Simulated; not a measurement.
NiO2: computed properties

Level of theory: DFT PBE, scalar-relativistic, plane waves, PAW.

Plane waves to 420 eV, a k mesh through Γ of 12×12×12 on the computed 3-atom cell and Gaussian smearing (0.02 eV); no spin polarisation.

The structure is relaxed at this level of theory with its symmetry kept, and needn't be the ground state of this composition.

```yaml
crystal:
  lattice:
    - [1.41067, 0.81445, 5.31985]
    - [-1.41067, 0.81445, 5.31985]
    - [0.00000, -1.62890, 5.31985]
  atoms:
    - { symbol: Ni, position: [0.00000, 0.00000, 0.00000] }
    - { symbol: O, position: [0.72568, 0.72568, 0.72568] }
    - { symbol: O, position: [0.27432, 0.27432, 0.27432] }
```

**Question.** Formation energy from the elements' standard states (uncorrected)?

**Answer.** -0.703 eV/atom.

**Question.** Kohn–Sham band gap?

**Answer.** 1.15 eV.

**Question.** Orbital (Löwdin) character of the top 1 eV of the valence band?

**Answer.** O 2p 51 %, Ni 3d 47 %.

**Question.** Orbital (Löwdin) character of the lowest 1 eV of the conduction band?

**Answer.** O 2p 55 %, Ni 3d 43 %.

**Question.** Bader charge by site (e)?

**Answer.** Ni (1 in the cell) 1.43, O (2 in the cell) -0.72.

The cell holds layers, chains or molecules and no dispersion correction was added, so their binding is poorly described.

A magnetic start lost its moments in a first run, so spin was left out; other magnetic orders weren't tried.

It was relaxed from a cell as deposited in COD. Kohn–Sham gaps at this level usually fall short of measured ones. Löwdin shares on free-atom orbitals overweight diffuse shells in the empty bands.

Wall-clock times with 3 atoms in the input, where recorded: PBE single point (2 runs), 9.2 to 45 s each; PBE cell relaxation, 2 min. They ran on one thread of Arm Neoverse V2. Launch command: `dft run input.yaml --threads 1 --pin off --max-ram 2560MiB --backend cpu --events-out ev --progress --plain --runs-dir out`. The times give a sense of scale, and aren't a controlled comparison. The hosts were shared, so the times are rough. The program was a development build.
